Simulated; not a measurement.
# Ir2P: zone-centre modes under pressure

Ir2P, Fm-3m, a = 5.534 Å. The structure is a COD entry; whether it is the stable form wasn't checked. The program: PBEsol, PAW, 420 eV, Γ-centred 14×14×14 mesh on 3 atoms, Fermi-Dirac smearing 0.15 eV; no spin polarisation. Cell and atoms are relaxed at each pressure with the symmetry kept; optical modes at Γ by linear response, in cm⁻¹, matched by rank (the highest 2 distinct ones).

```
P (GPa) V (Å³/atom)     ω1     ω2
      0       14.122  183.8  329.4
      3       13.986  188.0  337.7
     10       13.697      ?      ?
```

Q: Get each mode's Grüneisen parameter γ = −d ln ω/d ln V from the other rows and predict the missing frequencies.

A: ln(V/V0) = 0.0000, -0.0097, -0.0306; a line through ln(ω/ω0) of the 2 known rows gives ω1: γ = 2.329, predicted 197.4, computed 197.0; ω2: γ = 2.565, predicted 356.3, computed 355.8. The worst miss is 0.2 %, or 3 % of the shift under pressure, so a constant γ serves at that level. In a metal these frequencies hang on the mesh and smearing.

Spin–orbit coupling is left out, which can shift energies with elements as heavy as these.

Run times: 3 timed runs behind this (PBEsol phonon) took 65 to 76 s of wall time each, on one thread of Arm Neoverse V1 or Arm Neoverse V2. Launch command: `dft run input.yaml --threads 1 --pin off --max-ram 3072MiB --backend cpu --events-out ev --progress --plain --runs-dir out`. The hosts were shared, and the program was a development build.
